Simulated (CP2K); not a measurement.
# Te2Pd (Merenskyite) (P-3m1) in CP2K: relaxation of cell and atoms with PBEsol

Aim: the relaxation of cell and atoms of Te2Pd (Merenskyite) with PBEsol.

Program: CP2K 2026.2. These are calculated values, not measurements. Logs are shortened: lines on timing, memory, paths and dates and some standing lists are left out, and cuts for length are marked.

## (1) Starting point

Symmetry: P-3m1, No. 164, trigonal system. The conventional cell has a = 4.037 Å, b = 4.037 Å, c = 5.126 Å, α = 90.00°, β = 90.00°, γ = 120.00°. Te (site symmetry 3m) has 3 Pd at 2.66 Å as nearest neighbours. Pd (site symmetry -3m) is surrounded by 6 Te at 2.66 Å.

## (2) Relaxation of cell and atoms, PBEsol, target pressure 2 GPa, at which the enthalpy is minimised

Input file te2pd_vcrelax.inp:

```
&GLOBAL
  PROJECT te2pd_vcrelax
  RUN_TYPE CELL_OPT
  PRINT_LEVEL LOW
&END GLOBAL
&FORCE_EVAL
  METHOD QS
  STRESS_TENSOR ANALYTICAL
  &DFT
    BASIS_SET_FILE_NAME BASIS_MOLOPT_UZH
    POTENTIAL_FILE_NAME POTENTIAL_UZH
    &MGRID
      CUTOFF 500
      REL_CUTOFF 60
      NGRIDS 5
    &END MGRID
    &QS
      METHOD GPW
      EPS_DEFAULT 1.0E-9
      EXTRAPOLATION USE_PREV_P
    &END QS
    &KPOINTS
      SCHEME MONKHORST-PACK 6 6 4
      GAMMA_CENTERED T
    &END KPOINTS
    &SCF
      SCF_GUESS ATOMIC
      EPS_SCF 1.0E-6
      MAX_SCF 100
      ADDED_MOS 15
      CHOLESKY OFF
      EPS_EIGVAL 1.0E-7
      &DIAGONALIZATION ON
        ALGORITHM STANDARD
      &END DIAGONALIZATION
      &MIXING ON
        METHOD BROYDEN_MIXING
        ALPHA 0.4
        BETA 1.5
        NBUFFER 8
      &END MIXING
      &SMEAR ON
        METHOD FERMI_DIRAC
        ELECTRONIC_TEMPERATURE 116.05
      &END SMEAR
    &END SCF
    &XC
      &XC_FUNCTIONAL
        &GGA_X_PBE_SOL
        &END GGA_X_PBE_SOL
        &GGA_C_PBE_SOL
        &END GGA_C_PBE_SOL
      &END XC_FUNCTIONAL
    &END XC
    &PRINT
      &KPOINTS ON
      &END KPOINTS
      &MULLIKEN ON
        &EACH
          CELL_OPT 0
        &END EACH
        ADD_LAST NUMERIC
      &END MULLIKEN
      &MO ON
        ENERGIES T
        OCCUPATION_NUMBERS T
        &EACH
          QS_SCF 0
          CELL_OPT 0
        &END EACH
        ADD_LAST NUMERIC
      &END MO
    &END PRINT
  &END DFT
  &SUBSYS
    &CELL
      A 4.0365000000 0.0000000000 0.0000000000
      B -2.0182500000 3.4957115424 0.0000000000
      C 0.0000000000 0.0000000000 5.1262000000
      PERIODIC XYZ
    &END CELL
    &COORD
      SCALED
      Te  0.6666666667 0.3333333333 0.7500000000
      Te  0.3333333333 0.6666666667 0.2500000000
      Pd  0.0000000000 0.0000000000 0.0000000000
    &END COORD
    &KIND Te
      BASIS_SET TZVP-MOLOPT-PBE-GTH-q6
      POTENTIAL GTH-PBE-q6
    &END KIND
    &KIND Pd
      BASIS_SET TZVP-MOLOPT-PBE-GTH-q18
      POTENTIAL GTH-PBE-q18
    &END KIND
    &PRINT
      &ATOMIC_COORDINATES ON
      &END ATOMIC_COORDINATES
      &CELL ON
      &END CELL
      &SYMMETRY ON
      &END SYMMETRY
    &END PRINT
  &END SUBSYS
  &PRINT
    &FORCES ON
    &END FORCES
    &STRESS_TENSOR ON
    &END STRESS_TENSOR
  &END PRINT
&END FORCE_EVAL
&MOTION
  &CELL_OPT
    OPTIMIZER BFGS
    MAX_ITER 40
    MAX_FORCE [eV*angstrom^-1] 0.01
    RMS_FORCE [eV*angstrom^-1] 0.01
    MAX_DR 1.0E-2
    RMS_DR 1.0E-2
    EXTERNAL_PRESSURE [bar] 20000.0
    PRESSURE_TOLERANCE [bar] 500
    KEEP_ANGLES T
  &END CELL_OPT
  &PRINT
    &TRAJECTORY ON
    &END TRAJECTORY
    &CELL ON
    &END CELL
    &FORCES ON
    &END FORCES
    &STRESS ON
    &END STRESS
    &RESTART OFF
    &END RESTART
    &RESTART_HISTORY OFF
    &END RESTART_HISTORY
  &END PRINT
&END MOTION
```

Potentials or basis: POTENTIAL_UZH Te GTH-PBE-q6, Pd GTH-PBE-q18; TZVP-MOLOPT-PBE-GTH basis.

Run with:

```sh
$ OMP_NUM_THREADS=2 cp2k.psmp -i te2pd_vcrelax.inp -o te2pd_vcrelax.out
```

te2pd_vcrelax.out:

```text

 CP2K| version string:                                       CP2K version 2026.2
 CP2K| Input file name                                         te2pd_vcrelax.inp

 GLOBAL| Force Environment number                                              1
 GLOBAL| Basis set file name                                    BASIS_MOLOPT_UZH
 GLOBAL| Potential file name                                       POTENTIAL_UZH
 GLOBAL| MM Potential file name                                     MM_POTENTIAL
 GLOBAL| Coordinate file name                                      __STD_INPUT__
 GLOBAL| Method name                                                        CP2K
 GLOBAL| Project name                                              te2pd_vcrelax
 GLOBAL| Run type                                                       CELL_OPT
 GLOBAL| FFT library                                                       FFTW3
 GLOBAL| Diagonalization library                                       ScaLAPACK
 GLOBAL| Cholesky decomposition library                                ScaLAPACK
 GLOBAL| DGEMM library                                                      BLAS
 GLOBAL| Direct generalized diagonalization requested                          F
 GLOBAL| Matrix multiplication library                                 ScaLAPACK
 GLOBAL| Global print level                                                  LOW
 GLOBAL| Total number of message passing processes                             1
 GLOBAL| Number of threads for this process                                    2
 GLOBAL| CPU model name                          AMD EPYC 9R45 96-Core Processor

 CELL| Volume [angstrom^3]:                                            72.332936
 CELL| Vector a [angstrom]:       4.037     0.000     0.000   |a| =     4.036500
 CELL| Vector b [angstrom]:      -2.018     3.496     0.000   |b| =     4.036500
 CELL| Vector c [angstrom]:       0.000     0.000     5.126   |c| =     5.126200
 CELL| Angle (b,c), alpha [degree]:                                    90.000000
 CELL| Angle (a,c), beta  [degree]:                                    90.000000
 CELL| Angle (a,b), gamma [degree]:                                   120.000000
 CELL| Numerically orthorhombic:                                              NO
 CELL| Periodicity                                                           XYZ

 CELL_REF| Volume [angstrom^3]:                                        72.332936
 CELL_REF| Vector a [angstrom     4.037     0.000     0.000   |a| =     4.036500
 CELL_REF| Vector b [angstrom    -2.018     3.496     0.000   |b| =     4.036500
 CELL_REF| Vector c [angstrom     0.000     0.000     5.126   |c| =     5.126200
 CELL_REF| Angle (b,c), alpha [degree]:                                90.000000
 CELL_REF| Angle (a,c), beta  [degree]:                                90.000000
 CELL_REF| Angle (a,b), gamma [degree]:                               120.000000
 CELL_REF| Numerically orthorhombic:                                          NO
 CELL_REF| Periodicity                                                       XYZ
[... 10 lines left out ...]

  Total number of            - Atomic kinds:                                   2
                             - Atoms:                                          3
                             - Shell sets:                                     3
                             - Shells:                                        25
                             - Primitive Cartesian functions:                 15
                             - Cartesian basis functions:                     77
                             - Spherical basis functions:                     69

  Maximum angular momentum of- Orbital basis functions:                        3
                             - Local part of the GTH pseudopotential:          2
                             - Non-local part of the GTH pseudopotential:      4

 MODULE QUICKSTEP: ATOMIC COORDINATES IN ANGSTROM

   Atom Kind Element         X             Y             Z       Z(eff)     Mass
      1    1 Te   52      2.018250      1.165237      3.844650   6.0000 127.6000
      2    1 Te   52     -0.000000      2.330474      1.281550   6.0000 127.6000
      3    2 Pd   46      0.000000      0.000000      0.000000  18.0000 106.4200

 Crystal Symmetry Information
       International Symbol:                                               P-3m1
       Point Group Symbol:                                                   -3m
       Schoenflies Symbol:                                                 D3d^3
       Number of Symmetry Operations:                                         12

 SCF PARAMETERS         Density guess:                                    ATOMIC
                        --------------------------------------------------------
                        max_scf:                                             100
                        max_scf_history:                                       0
                        max_diis:                                              4
[... 205 lines left out ...]
 CELL| Volume [angstrom^3]:                                            72.760423
 CELL| Vector a [angstrom]:       4.053     0.000     0.000   |a| =     4.053031
 CELL| Vector b [angstrom]:      -2.027     3.510     0.000   |b| =     4.053045
 CELL| Vector c [angstrom]:      -0.000    -0.000     5.115   |c| =     5.114500
 CELL| Angle (b,c), alpha [degree]:                                    90.000000
 CELL| Angle (a,c), beta  [degree]:                                    90.000000
 CELL| Angle (a,b), gamma [degree]:                                   120.000000
 CELL| Numerically orthorhombic:                                              NO
 CELL| Periodicity                                                           XYZ

 Extrapolation method: previous_p

 Number of electrons:                                                         30
 Number of occupied orbitals:                                                 15
 Number of molecular orbitals:                                                30

 Number of orbital functions:                                                 69
 Number of independent orbital functions:                                     69
[... 29 lines left out ...]
  Total energy:                                              -142.84514373302133
  Total energy (extrapolated to T->0):                       -142.84512019342773

 ENERGY| Total FORCE_EVAL ( QS ) energy [hartree]           -142.845142925761706

 FORCES| Atomic forces [hartree/bohr]
 FORCES|   Atom     x               y               z               |f|
 FORCES|      1  8.45263141E-08 -3.09677842E-07 -1.68007252E-04   1.68007558E-04
 FORCES|      2 -8.45268473E-08  3.10851579E-07  1.67970034E-04   1.67970343E-04
 FORCES|      3 -2.57585529E-13  7.25899080E-11  2.71896589E-08   2.71897558E-08
 FORCES| Sum    -7.90750292E-13  1.24632666E-09 -1.00274746E-08
 FORCES| Total atomic force                                       1.01046314E-08

 STRESS| Analytical stress tensor [bar]
 STRESS|                        x                   y                   z
 STRESS|      x        1.98676419517E+04   9.81360824888E-01  -5.36146553944E-01
 STRESS|      y        9.81360824888E-01   1.98646770780E+04   9.00530563146E-02
 STRESS|      z       -5.36146553944E-01   9.00530563146E-02   1.97679567185E+04
 STRESS| 1/3 Trace                                             1.98334252494E+04
 STRESS| Determinant                                           7.80170661123E+12

 STRESS| Eigenvectors and eigenvalues of the analytical stress tensor [bar]
 STRESS|                        1                   2                   3
 STRESS| Eigenvalues   1.97679537410E+04   1.98643822832E+04   1.98679397240E+04
 STRESS|      x           0.005387857044     -0.287903078458      0.957644395593
 STRESS|      y          -0.000985689083      0.957656301365      0.287912203411
 STRESS|      z           0.999984999594      0.002495169419     -0.004875932328

 OPT| **************************************************************************
 OPT| Step number                                                             14
 OPT| Optimization method                                                   BFGS
 OPT| Total energy [hartree]                                     -142.8451429258
 OPT| Internal pressure [bar]                                   19833.4252494294
 OPT| Effective energy change [hartree]                             0.0000137683
 OPT| Predicted energy change [hartree]                            -0.0000010214
 OPT| Scaling factor                                                0.0000000000
 OPT| Step size                                                     0.0098743725
 OPT| Trust radius                                                  0.4724315332
 OPT| Decrease in energy                                                      NO
 OPT|
 OPT| Maximum step size                                             0.0098743725
 OPT| Convergence limit for maximum step size                       0.0100000000
 OPT| Maximum step size is converged                                         YES
 OPT|
 OPT| RMS step size                                                 0.0027069219
 OPT| Convergence limit for RMS step size                           0.0100000000
 OPT| RMS step size is converged                                             YES
 OPT|
 OPT| Maximum gradient                                              0.0001683916
 OPT| Convergence limit for maximum gradient                        0.0001944691
 OPT| Maximum gradient is converged                                          YES
 OPT|
 OPT| RMS gradient                                                  0.0000632487
 OPT| Convergence limit for RMS gradient                            0.0001944691
 OPT| RMS gradient is converged                                              YES
 OPT|
 OPT| Pressure deviation [bar]                                   -166.5747505706
 OPT| Pressure tolerance [bar]                                    500.0000000000
 OPT| Pressure is converged                                                  YES
 OPT| **************************************************************************

 *******************************************************************************
 ***                    GEOMETRY OPTIMIZATION COMPLETED                      ***
 *******************************************************************************

 write_final_structure: Optimization converged, writing XYZ file gladly:
  te2pd_vcrelax-FINAL-1_14.xyz

 write_final_structure: Optimization converged, writing CIF file gladly:
  te2pd_vcrelax-FINAL-1_14.cif

 write_final_structure: Done!

                    Reevaluating energy at the minimum

 CELL| Volume [angstrom^3]:                                            72.760423
 CELL| Vector a [angstrom]:       4.053     0.000     0.000   |a| =     4.053031
 CELL| Vector b [angstrom]:      -2.027     3.510     0.000   |b| =     4.053045
 CELL| Vector c [angstrom]:      -0.000    -0.000     5.115   |c| =     5.114500
 CELL| Angle (b,c), alpha [degree]:                                    90.000000
 CELL| Angle (a,c), beta  [degree]:                                    90.000000
 CELL| Angle (a,b), gamma [degree]:                                   120.000000
 CELL| Numerically orthorhombic:                                              NO
 CELL| Periodicity                                                           XYZ

 Extrapolation method: previous_p

 Number of electrons:                                                         30
 Number of occupied orbitals:                                                 15
 Number of molecular orbitals:                                                30

 Number of orbital functions:                                                 69
 Number of independent orbital functions:                                     69
[... 536 lines left out ...]
 MO|     29               1.013388              27.575697               0.000000
 MO|     30               1.016891              27.671025               0.000000
 MO| Sum:                                                              28.000000
 MO| E(Fermi):            0.297377 a.u.          8.092037 eV

 [... the levels of further k-points ...]

 !-----------------------------------------------------------------------------!
                     Mulliken Population Analysis

 #  Atom  Element  Kind  Atomic population                           Net charge
       1     Te       1          5.674870                              0.325130
       2     Te       1          5.674858                              0.325142
       3     Pd       2         18.650273                             -0.650273
 # Total charge                             30.000000                  0.000000

 !-----------------------------------------------------------------------------!

 ENERGY| Total FORCE_EVAL ( QS ) energy [hartree]           -142.845142925761706
```

It took 1.9 min on 2 threads of AMD EPYC 9R45 (Zen 5), shared host; peak memory 0.45 GiB.

What came out:

```yaml
Free_energy: -3887.0140 eV
Relaxed_volume: 24.25 Å³/atom
Relaxed_cell: a = 4.053 Å, b = 4.053 Å, c = 5.115 Å, α = 90.00°, β = 90.00°, γ = 120.00°
Space_group_after_relaxing_to_0.05_Å: P-3m1 (No. 164)
Pressure_after_relaxing: 2.0 GPa
Largest_force_after_relaxing: 0.009 eV/Å
Band_gap_on_the_k_mesh: none (metal or under the smearing width)
Mulliken_charges: Te +0.33; Pd -0.65 e
```

Forces in eV/Å, atoms in the order of the input:
```
Te   0.000  0.000 -0.009
Te   0.000  0.000  0.009
Pd   0.000  0.000  0.000
```

The path:
```
step  energy change (eV)  largest force (eV/Å)  volume (Å³)
   1              0.0000                0.9688        72.56
   2             -0.0859                0.1500        73.62
   3             -0.0881                0.0626        73.69
   4             -0.0882                0.0294        73.66
   5             -0.0870                0.0213        73.49
   6             -0.0840                0.0475        73.16
   7             -0.0807                0.0336        72.84
   8             -0.0797                0.0108        72.76
   9             -0.0798                0.0005        72.76
  10             -0.0799                0.0017        72.77
  11             -0.0802                0.0066        72.79
  12             -0.0803                0.0111        72.80
  13             -0.0803                0.0131        72.79
  14             -0.0799                0.0086        72.76
  15             -0.0799                0.0086        72.76
```

Final structure:
```cif
data_structure
_symmetry_space_group_name_H-M 'P 1'
_symmetry_Int_Tables_number 1
_cell_length_a 4.0530
_cell_length_b 4.0530
_cell_length_c 5.1145
_cell_angle_alpha 90.000
_cell_angle_beta 90.000
_cell_angle_gamma 120.000
_cell_volume 72.76
loop_
_atom_site_label
_atom_site_type_symbol
_atom_site_fract_x
_atom_site_fract_y
_atom_site_fract_z
_atom_site_occupancy
Te1 Te 0.66666 0.33333 0.73219 1
Te2 Te 0.33333 0.66667 0.26781 1
Pd1 Pd 0.00000 0.00000 0.00000 1
```

Caveat: Mulliken charges move with the basis; the printed path begins after the first move; with these potentials and basis sets, volumes of gold and of layered tellurides can stand 1.5 % and more from those of plane-wave programs; the potentials were made for another functional, which shifts forces and pressure; the basis of atomic orbitals isn't converged, which shifts pressures, moduli and gaps. Spin-orbit coupling is left out, which matters for the levels of Te.
